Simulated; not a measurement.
Input of a run:

Contents of input.yaml:

```yaml
crystal:
  lattice:
    - [2.83, 0.0, 0.0]
    - [0.0, 2.83, 0.0]
    - [0.0, 0.0, 3.66]
  atoms:
    - { symbol: Pt, position: [0.5, 0.5, 0.5] }
    - { symbol: Mn, position: [0.0, 0.0, 0.0], spin: 4.0 }
hamiltonian:
  xc: pbe
  pseudopotentials: { kind: paw }
magnetization:
  spin_polarized: true
  initial_magnetization: 4.0
  spin_locking: { lock_magnetization: hard }
kpoints:
  mp_grid: { grid: [8, 8, 6] }
scf:
  occupations: { method: fermi_dirac, width: 0.05 }
  lower_state_search: "off"
output:
  forces: true
  stress: true
  eigenvalues: true
```

Potentials or basis: built-in PAW.

The run is started by

```bash
$ dft run input.yaml --threads 2 --pin off --max-ram 5632MiB --backend cpu --events-out ev --progress --plain --runs-dir out
```

**Question.** Predict the pressure.

**Answer.** 2.3 GPa.

Stress tensor (GPa, compression positive):
```
2.67 0.00 0.00
0.00 2.67 0.00
0.00 0.00 1.51
```

Caveat: the total moment is fixed, so each spin has its own Fermi level; the thresholds are loose for stress. Spin-orbit coupling is left out, which matters for the levels of Pt.

A run of the PBE single point behind this (2 atoms in its input) took 3.3 s on 2 threads of Arm Neoverse V1, with a peak memory of 0.34 GiB. The host was shared, so the time is rough. The program was a development build.
